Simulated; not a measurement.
SiO2:

```xyz
9
Lattice="5.0605 0.0000 0.0000 -2.5303 4.3825 0.0000 0.0000 0.0000 5.5414" Properties=species:S:1:pos:R:3 pbc="T T T"
Si    2.5303    0.0000    0.0000
Si    1.2651    2.1913    3.6942
Si   -1.2651    2.1913    1.8471
O    -0.9468    3.4683    0.9236
O     0.0000    1.8284    2.7707
O     1.5835    0.9142    4.6178
O     3.4770    0.9142    0.9236
O     2.5303    2.5541    2.7707
O     0.9468    3.4683    4.6178
```

The cell comes from a database or a generator and needn't be the stable form of this composition.

```yaml
Program: an electronic-structure code
Task: relaxation of cell and atoms
Functional: PBE
Potentials_or_basis: built-in PAW
Cutoff: "420 eV (not typed: the program's choice for these potentials)"
k_mesh: 6 × 6 × 5
Occupations: fermi-dirac, width 0.05 eV
Spin: no spin polarisation
```

At the start: volume 13.66 Å³/atom.

Question: Where does the relaxation end?

Answer: It ends after 7 steps and the volume is 14.01 Å³/atom (+2.6 %); space group P6_422 (No. 181, to 0.05 Å).

The path:
```
step  energy change (eV)  largest force (eV/Å)  volume (Å³)
   1              0.0000                0.2477       122.90
   2             -0.0307                0.1517       124.45
   3             -0.0386                0.0478       126.06
   4             -0.0399                0.0006       125.92
   5             -0.0522                0.0006       125.92
   6             -0.0518                0.0001       126.07
   7             -0.0523                0.0001       126.07
```

Final structure:
```
CELL_PARAMETERS angstrom
5.10537 0.00000 0.00000
-2.55269 4.42138 0.00000
0.00000 0.00000 5.58506
ATOMIC_POSITIONS crystal
Si 0.50000 0.00000 0.00000
Si 0.50000 0.50000 0.66667
Si 0.00000 0.50000 0.33333
O 0.20802 0.79198 0.16667
O 0.20802 0.41604 0.50000
O 0.41604 0.20802 0.83333
O 0.79198 0.20802 0.16667
O 0.79198 0.58396 0.50000
O 0.58396 0.79198 0.83333
```

Caveat: the plane-wave basis is chosen anew once the cell has moved, so the energies of steps on either side of that aren't comparable; the pressure holds a Pulay correction of +0.6 GPa for the finite cutoff.

Cost: the PBE cell relaxation behind this (9 atoms in its input) needed 17 s on 4 threads of Arm Neoverse V2, with a peak memory of 0.44 GiB. The command was `dft run input.yaml --threads 4 --pin off --max-ram 11264MiB --backend cpu --events-out ev --progress --plain --runs-dir out`. The host was shared with other jobs. The program was a development build.
